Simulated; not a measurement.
## One structure, 3 elements: NaI, KI, CsI

Plane-wave DFT with scalar-relativistic PAW potentials, cutoff 420 eV, Γ-centred meshes chosen by cell and gap, Gaussian smearing with energies taken to zero width. Every cell was relaxed (cell and atoms) in a run of its own, within the symmetry of its start. Functional: PBE.

All members share space group Fm-3m and the same sites; only the element on one set of sites changes (Na, K, Cs). Members needn't be the stable form of their composition. Energies over the elements, where given, are against the elements' standard states in the same functional (H₂, N₂, O₂ and halogens uncorrected, Hg as a solid). The first member:

Space group Fm-3m (No. 225). a = 6.526 Å, b = 6.526 Å, c = 6.526 Å, α = 90.00°, β = 90.00°, γ = 90.00°
```json
{"atom": "Na", "site": "4a", "symmetry": "m-3m", "x": "0.0000", "y": "0.0000", "z": "0.0000"}
{"atom": "I", "site": "4b", "symmetry": "m-3m", "x": "0.5000", "y": "0.0000", "z": "0.0000"}
```

**Question.** How do size, gap and binding change down the group?

**Answer.**
```csv
compound,V (Å³/atom),a (Å),gap on mesh (eV),energy over elements (eV/atom)
NaI,34.74,6.526,3.58,-1.280
KI,46.23,7.178,3.86,-1.503
CsI,60.58,7.855,3.87,-1.572
```

Over the series the volume grows at each step down the group; the gap widens; binding against the elements strengthens.

Spin-orbit coupling is left out, which matters for the bands of heavy elements.

Time and hardware: 7 timed runs behind this took 2.2 to 13 s of wall time each (median 4.4 s), on 1 to 2 threads of Intel Xeon 6975P-C (Granite Rapids) or Intel Xeon Platinum 8375C (Ice Lake), where recorded. Some hosts were shared with other jobs. The program was a development build.
